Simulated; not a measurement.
# ZnSe: Cu on a Zn site

All numbers are calculated (PBE, collinear spin where a state has unpaired electrons to hold, no spin-orbit coupling; PAW set soft_2, 420 eV, k-mesh 2×2×2 shifted by half a step), not measured.

The relaxed host crystal (Kohn–Sham gap 1.15 eV over the whole zone):

```cif
data_structure
_symmetry_space_group_name_H-M 'P 1'
_symmetry_Int_Tables_number 1
_cell_length_a 4.0530
_cell_length_b 4.0530
_cell_length_c 4.0530
_cell_angle_alpha 60.000
_cell_angle_beta 60.000
_cell_angle_gamma 60.000
_cell_volume 47.08
loop_
_atom_site_label
_atom_site_type_symbol
_atom_site_fract_x
_atom_site_fract_y
_atom_site_fract_z
_atom_site_occupancy
Zn1 Zn 0.00000 0.00000 0.00000 1
Se1 Se 0.75000 0.75000 0.75000 1
```

Supercell of 32 atoms, rows of the matrix [[1,-3,1],[1,1,-3],[1,1,1]] times the cell vectors; Cu on a Zn site at (0.000, 0.000, 0.000) in fractions of the cell above. Atoms are relaxed at the host's cell; charged cells sit in a uniform background.

Distances from the Cu atom (Å), by shell of the perfect crystal:

```
shell  perfect crystal  charge 0  charge -1
 4 Se             2.48      2.44       2.44
```

```csv
charge,moment of the cell (μB),moment on Cu (μB),gap of the cell on the mesh (eV),carriers
0,1.00,0.28,0.00,in a band of the host or near its edge
-1,0.00,0.00,2.22,none in the bands
```

On this mesh the host's own supercell has a gap of 2.97 eV.

At charge 0 a carrier lies in a band of the host or at its edge (levels aligned by the semicore states), so it isn't shown to be bound to the defect (semilocal functionals spread carriers too far and can miss a bound one), and no level is taken from that state.

Q: Where are the charge-transition levels, and which charge is stable?

A: No transition between neighbouring charges can be given. Lowest charge for a Fermi level at mid gap: -1, at the conduction band bottom: -1 (among the charges 0, -1). With the Fermi level at the valence band top the state -1 costs 2.09 eV, and 1.51 eV with the Fermi level at mid gap, which lies 0.58 eV above the valence band top; atoms are taken from and to the elements' standard states.

No formation energy is given for the neutral state, since the neutral cell holds a carrier in a band.

Caveats: semilocal functionals make gaps too small, which shifts levels too; small supercell, so energies and levels can be off by tenths of an eV; the atoms kept the symmetry of the start, so a distorted state could lie lower; the program doubts the potential alignment, as is usual in cells this small.

Time and hardware: 6 of the runs behind this took 1.2 s to 1.9 min of wall time each (median 12 s), on 8 threads of Arm Neoverse V1. For example: PBE cell relaxation (2 atoms), 2.2 s; PBE phonon run, 9.1 s; PBE single point (32 atoms), 14 s; PBE relaxation (2 runs, 32 atoms), 46 s to 1.9 min each. Launch command: `dft run input.yaml --threads 8 --pin off --max-ram 16384MiB --backend cpu --events-out ev --progress --plain --runs-dir out`. Each time covers all that its run computed. The machines were shared, so the times are rough. The program was a development build.
